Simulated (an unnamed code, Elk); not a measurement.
## Band structure of CsI

```
CELL_PARAMETERS angstrom
4.56670 0.00000 0.00000
0.00000 4.56670 0.00000
0.00000 0.00000 4.56670
ATOMIC_POSITIONS crystal
Cs 0.00000 0.00000 0.00000
I 0.50000 0.50000 0.50000
```

Atom numbers follow the list: Cs1, I2.

The cell is COD entry 9008790, as deposited and not checked against the literature; nothing was relaxed.

Spin–orbit coupling is left out, though it moves levels of the heavy atoms by tenths of an eV or more.

Computed with DFT, PBE, all-electron APW+lo, Dirac cores, scalar-relativistic bands in Elk 11.2.3 with local patches.

Numerical set-up: a Γ-centred 5×5×5 k mesh, Fermi–Dirac smearing of 0.0136 eV, R·Kmax = 8 on the mean sphere radius, lmax = 10, no spin polarisation; local orbitals for empty d or f shells were added to the species files; the unnamed code's LAPW agrees with Elk's plain run of this crystal within 0.15 eV in the gap (where the two part, Elk's levels and gaps are left out).

Points in fractions of the reciprocal vectors of this cell: Γ (0, 0, 0), X (0, 0.5, 0), M (0.5, 0.5, 0), R (0.5, 0.5, 0.5). The path runs Γ–X–M–Γ–R–X–R–M. Energies are in eV from the top of the valence band; (×n) counts levels within 4 meV of each other, which need not be degenerate by symmetry.

Metal or insulator at this level of theory?

An insulator or semiconductor: gap 3.90 eV, indirect from M (0.5, 0.5, 0) to Γ.

Tabulate bands 14 to 21, counted from the lowest band of the run, along the path.


```json
{"k (1/Å)": "0.00", "point": "Γ", "band 14": "-7.07", "band 15": "-7.07", "band 16": "-0.08", "band 17": "-0.08", "band 18": "-0.08", "band 19": "3.90", "band 20": "4.20", "band 21": "4.20"}
{"k (1/Å)": "0.11", "point": "", "band 14": "-7.06", "band 15": "-7.06", "band 16": "-0.22", "band 17": "-0.09", "band 18": "-0.09", "band 19": "4.06", "band 20": "4.24", "band 21": "4.35"}
{"k (1/Å)": "0.23", "point": "", "band 14": "-7.05", "band 15": "-7.05", "band 16": "-0.55", "band 17": "-0.12", "band 18": "-0.12", "band 19": "4.36", "band 20": "4.46", "band 21": "4.81"}
{"k (1/Å)": "0.34", "point": "", "band 14": "-7.04", "band 15": "-7.04", "band 16": "-0.93", "band 17": "-0.16", "band 18": "-0.16", "band 19": "4.56", "band 20": "5.01", "band 21": "5.45"}
{"k (1/Å)": "0.46", "point": "", "band 14": "-7.02", "band 15": "-7.02", "band 16": "-1.26", "band 17": "-0.20", "band 18": "-0.20", "band 19": "4.82", "band 20": "5.64", "band 21": "6.10"}
{"k (1/Å)": "0.57", "point": "", "band 14": "-7.01", "band 15": "-7.01", "band 16": "-1.47", "band 17": "-0.23", "band 18": "-0.23", "band 19": "5.08", "band 20": "6.22", "band 21": "6.59"}
{"k (1/Å)": "0.69", "point": "X", "band 14": "-7.00", "band 15": "-7.00", "band 16": "-1.55", "band 17": "-0.24", "band 18": "-0.24", "band 19": "5.21", "band 20": "6.51", "band 21": "6.74"}
{"k (1/Å)": "0.80", "point": "", "band 14": "-7.04", "band 15": "-7.00", "band 16": "-1.50", "band 17": "-0.29", "band 18": "-0.22", "band 19": "5.25", "band 20": "6.34", "band 21": "6.64"}
{"k (1/Å)": "0.92", "point": "", "band 14": "-7.12", "band 15": "-6.99", "band 16": "-1.38", "band 17": "-0.42", "band 18": "-0.18", "band 19": "5.23", "band 20": "5.94", "band 21": "6.57"}
{"k (1/Å)": "1.03", "point": "", "band 14": "-7.23", "band 15": "-6.98", "band 16": "-1.21", "band 17": "-0.58", "band 18": "-0.12", "band 19": "4.96", "band 20": "5.54", "band 21": "6.79"}
{"k (1/Å)": "1.15", "point": "", "band 14": "-7.33", "band 15": "-6.97", "band 16": "-1.03", "band 17": "-0.72", "band 18": "-0.06", "band 19": "4.62", "band 20": "5.22", "band 21": "6.42"}
{"k (1/Å)": "1.26", "point": "", "band 14": "-7.41", "band 15": "-6.97", "band 16": "-0.90", "band 17": "-0.82", "band 18": "-0.02", "band 19": "4.36", "band 20": "5.01", "band 21": "6.20"}
{"k (1/Å)": "1.38", "point": "M", "band 14": "-7.43", "band 15": "-6.96", "band 16": "-0.85", "band 17": "-0.85", "band 18": "0.00", "band 19": "4.26", "band 20": "4.94", "band 21": "6.12"}
{"k (1/Å)": "1.49", "point": "", "band 14": "-7.40", "band 15": "-6.97", "band 16": "-0.89", "band 17": "-0.83", "band 18": "-0.02", "band 19": "4.35", "band 20": "5.01", "band 21": "6.16"}
{"k (1/Å)": "1.60", "point": "", "band 14": "-7.32", "band 15": "-6.98", "band 16": "-0.96", "band 17": "-0.78", "band 18": "-0.06", "band 19": "4.58", "band 20": "5.20", "band 21": "6.27"}
{"k (1/Å)": "1.72", "point": "", "band 14": "-7.22", "band 15": "-6.99", "band 16": "-1.00", "band 17": "-0.69", "band 18": "-0.10", "band 19": "4.85", "band 20": "5.36", "band 21": "6.45"}
{"k (1/Å)": "1.83", "point": "", "band 14": "-7.13", "band 15": "-7.01", "band 16": "-0.97", "band 17": "-0.58", "band 18": "-0.14", "band 19": "5.02", "band 20": "5.30", "band 21": "6.27"}
{"k (1/Å)": "1.95", "point": "", "band 14": "-7.07", "band 15": "-7.02", "band 16": "-0.82", "band 17": "-0.44", "band 18": "-0.14", "band 19": "4.88", "band 20": "5.10", "band 21": "5.54"}
{"k (1/Å)": "2.06", "point": "", "band 14": "-7.05", "band 15": "-7.04", "band 16": "-0.58", "band 17": "-0.30", "band 18": "-0.13", "band 19": "4.57", "band 20": "4.74", "band 21": "4.92"}
{"k (1/Å)": "2.18", "point": "", "band 14": "-7.06", "band 15": "-7.06", "band 16": "-0.31", "band 17": "-0.17", "band 18": "-0.10", "band 19": "4.24", "band 20": "4.36", "band 21": "4.47"}
{"k (1/Å)": "2.29", "point": "", "band 14": "-7.07", "band 15": "-7.07", "band 16": "-0.11", "band 17": "-0.10", "band 18": "-0.09", "band 19": "3.94", "band 20": "4.22", "band 21": "4.23"}
{"k (1/Å)": "2.35", "point": "Γ", "band 14": "-7.07", "band 15": "-7.07", "band 16": "-0.08", "band 17": "-0.08", "band 18": "-0.08", "band 19": "3.90", "band 20": "4.20", "band 21": "4.20"}
{"k (1/Å)": "2.41", "point": "", "band 14": "-7.07", "band 15": "-7.06", "band 16": "-0.11", "band 17": "-0.09", "band 18": "-0.09", "band 19": "3.94", "band 20": "4.22", "band 21": "4.22"}
{"k (1/Å)": "2.52", "point": "", "band 14": "-7.08", "band 15": "-7.05", "band 16": "-0.28", "band 17": "-0.15", "band 18": "-0.15", "band 19": "4.25", "band 20": "4.41", "band 21": "4.41"}
{"k (1/Å)": "2.63", "point": "", "band 14": "-7.11", "band 15": "-7.03", "band 16": "-0.50", "band 17": "-0.26", "band 18": "-0.26", "band 19": "4.73", "band 20": "4.75", "band 21": "4.75"}
{"k (1/Å)": "2.75", "point": "", "band 14": "-7.14", "band 15": "-7.03", "band 16": "-0.65", "band 17": "-0.40", "band 18": "-0.40", "band 19": "5.21", "band 20": "5.21", "band 21": "5.28"}
{"k (1/Å)": "2.86", "point": "", "band 14": "-7.18", "band 15": "-7.08", "band 16": "-0.71", "band 17": "-0.56", "band 18": "-0.56", "band 19": "5.69", "band 20": "5.69", "band 21": "5.82"}
{"k (1/Å)": "2.97", "point": "", "band 14": "-7.22", "band 15": "-7.15", "band 16": "-0.73", "band 17": "-0.73", "band 18": "-0.72", "band 19": "6.06", "band 20": "6.06", "band 21": "6.13"}
{"k (1/Å)": "3.09", "point": "", "band 14": "-7.25", "band 15": "-7.23", "band 16": "-0.90", "band 17": "-0.90", "band 18": "-0.76", "band 19": "5.75", "band 20": "6.29", "band 21": "6.29"}
{"k (1/Å)": "3.20", "point": "", "band 14": "-7.28", "band 15": "-7.28", "band 16": "-1.06", "band 17": "-1.06", "band 18": "-0.88", "band 19": "5.78", "band 20": "6.51", "band 21": "6.51"}
{"k (1/Å)": "3.31", "point": "", "band 14": "-7.30", "band 15": "-7.30", "band 16": "-1.19", "band 17": "-1.19", "band 18": "-1.07", "band 19": "6.18", "band 20": "6.78", "band 21": "6.78"}
{"k (1/Å)": "3.43", "point": "", "band 14": "-7.32", "band 15": "-7.32", "band 16": "-1.27", "band 17": "-1.27", "band 18": "-1.23", "band 19": "6.79", "band 20": "7.05", "band 21": "7.05"}
{"k (1/Å)": "3.54", "point": "R", "band 14": "-7.32", "band 15": "-7.32", "band 16": "-1.30", "band 17": "-1.30", "band 18": "-1.30", "band 19": "7.19", "band 20": "7.19", "band 21": "7.19"}
{"k (1/Å)": "3.65", "point": "", "band 14": "-7.31", "band 15": "-7.31", "band 16": "-1.27", "band 17": "-1.27", "band 18": "-1.23", "band 19": "6.81", "band 20": "6.98", "band 21": "7.07"}
{"k (1/Å)": "3.77", "point": "", "band 14": "-7.30", "band 15": "-7.28", "band 16": "-1.20", "band 17": "-1.18", "band 18": "-1.05", "band 19": "6.21", "band 20": "6.56", "band 21": "6.78"}
{"k (1/Å)": "3.88", "point": "", "band 14": "-7.27", "band 15": "-7.24", "band 16": "-1.13", "band 17": "-1.05", "band 18": "-0.79", "band 19": "5.74", "band 20": "6.15", "band 21": "6.42"}
{"k (1/Å)": "4.00", "point": "", "band 14": "-7.22", "band 15": "-7.18", "band 16": "-1.12", "band 17": "-0.88", "band 18": "-0.53", "band 19": "5.52", "band 20": "5.88", "band 21": "6.06"}
{"k (1/Å)": "4.11", "point": "", "band 14": "-7.16", "band 15": "-7.12", "band 16": "-1.19", "band 17": "-0.68", "band 18": "-0.34", "band 19": "5.61", "band 20": "5.74", "band 21": "5.82"}
{"k (1/Å)": "4.23", "point": "", "band 14": "-7.10", "band 15": "-7.07", "band 16": "-1.32", "band 17": "-0.49", "band 18": "-0.25", "band 19": "5.49", "band 20": "5.95", "band 21": "5.98"}
{"k (1/Å)": "4.34", "point": "", "band 14": "-7.04", "band 15": "-7.03", "band 16": "-1.45", "band 17": "-0.34", "band 18": "-0.23", "band 19": "5.31", "band 20": "6.27", "band 21": "6.42"}
{"k (1/Å)": "4.46", "point": "", "band 14": "-7.01", "band 15": "-7.01", "band 16": "-1.54", "band 17": "-0.25", "band 18": "-0.23", "band 19": "5.22", "band 20": "6.48", "band 21": "6.71"}
{"k (1/Å)": "4.51", "point": "X", "band 14": "-7.00", "band 15": "-7.00", "band 16": "-1.55", "band 17": "-0.24", "band 18": "-0.24", "band 19": "5.21", "band 20": "6.51", "band 21": "6.74"}
{"k (1/Å)": "5.49", "point": "R", "band 14": "-7.32", "band 15": "-7.32", "band 16": "-1.30", "band 17": "-1.30", "band 18": "-1.30", "band 19": "7.19", "band 20": "7.19", "band 21": "7.19"}
{"k (1/Å)": "5.59", "point": "", "band 14": "-7.33", "band 15": "-7.30", "band 16": "-1.27", "band 17": "-1.27", "band 18": "-1.24", "band 19": "6.88", "band 20": "7.02", "band 21": "7.02"}
{"k (1/Å)": "5.70", "point": "", "band 14": "-7.34", "band 15": "-7.25", "band 16": "-1.20", "band 17": "-1.20", "band 18": "-1.07", "band 19": "6.22", "band 20": "6.75", "band 21": "6.75"}
{"k (1/Å)": "5.80", "point": "", "band 14": "-7.37", "band 15": "-7.17", "band 16": "-1.11", "band 17": "-1.11", "band 18": "-0.81", "band 19": "5.53", "band 20": "6.50", "band 21": "6.50"}
{"k (1/Å)": "5.91", "point": "", "band 14": "-7.40", "band 15": "-7.08", "band 16": "-1.00", "band 17": "-1.00", "band 18": "-0.51", "band 19": "4.94", "band 20": "5.89", "band 21": "6.31"}
{"k (1/Å)": "6.02", "point": "", "band 14": "-7.42", "band 15": "-7.01", "band 16": "-0.91", "band 17": "-0.91", "band 18": "-0.21", "band 19": "4.51", "band 20": "5.32", "band 21": "6.19"}
{"k (1/Å)": "6.12", "point": "", "band 14": "-7.43", "band 15": "-6.97", "band 16": "-0.86", "band 17": "-0.86", "band 18": "-0.03", "band 19": "4.29", "band 20": "4.99", "band 21": "6.13"}
{"k (1/Å)": "6.17", "point": "M", "band 14": "-7.43", "band 15": "-6.96", "band 16": "-0.85", "band 17": "-0.85", "band 18": "0.00", "band 19": "4.26", "band 20": "4.94", "band 21": "6.12"}
```

What is the character of the state at the top of the valence band on the path?

I p 65 % inside the spheres, with 34 % between them (or in higher l).

What is the character of the state at the bottom of the conduction band on the path?

I s 11 %, Cs s 10 % inside the spheres, with 80 % between them (or in higher l).

Kohn–Sham gaps of semilocal functionals usually fall short of measured ones.

Wall time of the runs with 2 atoms in the input: unnamed code, 10 s, on one thread of Intel Xeon 6975P-C (Granite Rapids). The hosts were shared, and the unnamed code was a development build.
